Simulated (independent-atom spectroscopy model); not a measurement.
Simulated survey. Each area is atoms × Dirac-Hartree-Slater cross section × dipole angular factor (unpolarised light) × TPP-2M mean free path, with flat transmission and tabulated elemental binding energies, so there are no chemical shifts. The TPP-2M gap parameter is set to 0, which shortens the paths if the solid is an insulator. At this photon energy non-dipole terms are ignored and TPP-2M is extrapolated. Listed are full shells bound by more than 14 eV, with kinetic energy above 150 eV and area above 1 % of the strongest (a doublet is listed only if both partners pass the cuts on binding and kinetic energy, and then whole if its stronger partner passes 1 %); Auger lines and the 2s levels of N, O and F are left out, and shallow levels are bands in real solids. Conditions: photon energy 9251.7 eV, 90° between source and analyser; density 5.237 g/cm³.

Q: Which composition gives this spectrum?

```
binding energy (eV)  relative intensity
               73.5                 6.5
              122.9                 4.5
              230.9                 3.1
              443.9                 4.3
              451.4                 3.1
              665.3                22.6
              703.2                12.9
              827.2                21.2
             2472.0                36.4
             3730.0               100.0
             3938.0                56.0
             4238.0                69.1
```

In this model the signal per atom, relative to the largest, is 1.00 for the peak at 3730.0, 0.364 for the peak at 2472.0.

A. InS
B. In₂S
C. In₂S₃
D. In₁₁S₁₆

A: A. Assignments: 73.5 In 4p, 122.9 In 4s, 230.9 S 2s, 443.9 In 3d5/2, 451.4 In 3d3/2, 665.3 In 3p3/2, 703.2 In 3p1/2, 827.2 In 3s, 2472.0 S 1s, 3730.0 In 2p3/2, 3938.0 In 2p1/2, 4238.0 In 2s. Intensity over signal per atom gives In 100.0/1.00 ≈ 100, S 36.4/0.364 ≈ 100, in the ratio 1 : 1.
